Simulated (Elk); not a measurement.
## Si₂Mo: the change of largest V_zz with volume scale

All-electron APW+lo DFT of a crystal at fixed atoms, scaled to volume_scale times the given cell; pressure positive in compression, energy less spherical unpolarised free atoms, largest_vzz the field gradient of largest size among the nuclei. The results are calculated, by Elk 11.2.3 patched.

The cell before it is scaled or strained (space group I4/mmm, No. 139):
```
cell vectors (Å)
  -1.6000     1.6000     3.9305
   1.6000    -1.6000     3.9305
   1.6000     1.6000    -3.9305
atoms (fractions of the cell vectors)
Si  0.33300  0.33300  0.00000
Si  0.66700  0.66700  0.00000
Mo  0.00000  0.00000  0.00000
```

Settings of every row: method all-electron APW+lo; functional PBE; relativity scalar; k mesh 14x14x14; filling fermi-dirac; smearing width 0.0272 eV; radius times cutoff 8; density cutoff 16 1/bohr; wave l max 10; potential l max 7; inner l max 3; radial mesh scale 2; empty states per atom 8; radial step 4; loop limit 120; point nuclei yes; added local orbitals Si d.

Atom:
| element | start moment (sign of the seed field) | sphere radius (Å) |
| --- | --- | --- |
| Si | 0 | 1.1007 |
| Si | 0 | 1.1007 |
| Mo | 0 | 1.3018 |

Limits: field gradient without spin-orbit coupling on heavy atoms; no gap: field gradients move with the k mesh.

| row | volume scale | V (Å³/atom) | largest V_zz (1e21 V/m^2) |
| --- | --- | --- | --- |
| 1 | 0.94 | 12.611 | -6.168 |
| 2 | 0.96 | 12.879 | -5.901 |
| 3 | 0.98 | 13.148 | -5.645 |
| 4 | 0.99 | 13.282 | -5.521 |
| 5 | 1 | 13.416 | ? |
| 6 | 1.01 | 13.55 | -5.282 |
| 7 | 1.02 | 13.684 | -5.165 |
| 8 | 1.04 | 13.953 | -4.94 |
| 9 | 1.06 | 14.221 | -4.724 |

Question: what largest V_zz should row 5 give?

Worked fit of largest V_zz. Take t = volume scale − 1. The shown rows have t = -0.06, -0.04, -0.02, -0.01, 0.01, 0.02, 0.04, 0.06. Least squares give largest V_zz = −5.4001 + 12.024 × t − 12.76 × t² 1e21 V/m^2; a straight line predicts inner rows, each left out in turn, worse (root mean square 0.015 against 0.00078 1e21 V/m^2). The rows lie off it by -0.001, 0.000, 0.001, 0.001, -0.001, 0.000, 0.000, 0.001. The withheld row has t = 0, so the fit gives −5.4001 + 12.024 × (0) − 12.76 × (0)² = -5.400 1e21 V/m^2.

The calculation gave -5.4 1e21 V/m^2. The fit meets it to the printed digit.

Time and hardware: 9 timed runs behind this (inputs of 3 atoms) needed 94 s to 5.8 min of wall time each (median 2.7 min), on one thread of various Arm Neoverse and Intel Xeon processors. Launch command: `OMP_NUM_THREADS=1 elk`. The hosts were shared, so the times are rough.
